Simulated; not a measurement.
Runs of the program on NbC (Niobocarbide). The structure is cubic, space group Fm-3m (No. 225). The conventional cell has a = 4.469 Å, b = 4.469 Å, c = 4.469 Å, α = 90.00°, β = 90.00°, γ = 90.00°. Around Nb (site symmetry m-3m) lie 6 C at 2.23 Å. C (site symmetry m-3m) is surrounded by 6 Nb at 2.23 Å.

| task | level | cell | smearing | gap on the mesh (eV) | pressure (GPa) | relaxed volume (Å³/atom) |
| --- | --- | --- | --- | --- | --- | --- |
| relaxation of cell and atoms | PBEsol+D3(BJ) | relaxed | fermi-dirac 0.05 eV | none | 0.0 | 10.78 |
| relaxation of cell and atoms | revPBE+D3(BJ) | relaxed | fermi-dirac 0.05 eV | none | 0.0 | (a) |
| relaxation of cell and atoms | revPBE+D4 | relaxed | fermi-dirac 0.05 eV | none | 0.0 | 11.01 |
| relaxation of cell and atoms | RPBE+D4 | relaxed | fermi-dirac 0.05 eV | none | 0.0 | 11.01 |
| single point | PBE | as given | gaussian 0.029 eV | none | 3.2 | - |

Alike in all rows: potentials or basis built-in PAW; no spin polarisation; k mesh 10 × 10 × 10; cutoff (eV) 420.

Problem. Estimate the missing entries.

Solution. (a) 10.87.

Caveats: the plane-wave basis is chosen anew once the cell has moved, so the energies of steps on either side of that aren't comparable (some runs); pairwise dispersion overbinds metals, which lowers pressure and volume (some runs); the PAW data sets come from PBE, with cores solved anew for the run's functional, which leaves a small shift of forces and pressure (some runs).

A k mesh can miss the band edges, and the runs leave out spin-orbit coupling on Nb.

A gap of «none» marks a metal or a gap under the smearing width.

Wall time of the runs with 2 atoms in the input: PBE single point, 0.82 s; revPBE+D3(BJ) cell relaxation, 3 s; PBEsol+D3(BJ) cell relaxation, 4.2 s; revPBE+D4 cell relaxation, 4.9 s; RPBE+D4 cell relaxation, 4.9 s. They ran on 2 threads of Arm Neoverse V1. Launch command: `dft run input.yaml --threads 2 --pin off --max-ram 5632MiB --backend cpu --events-out ev --progress --plain --runs-dir out`. The times give a sense of scale, and aren't a controlled comparison. The hosts were shared, and the program was a development build.
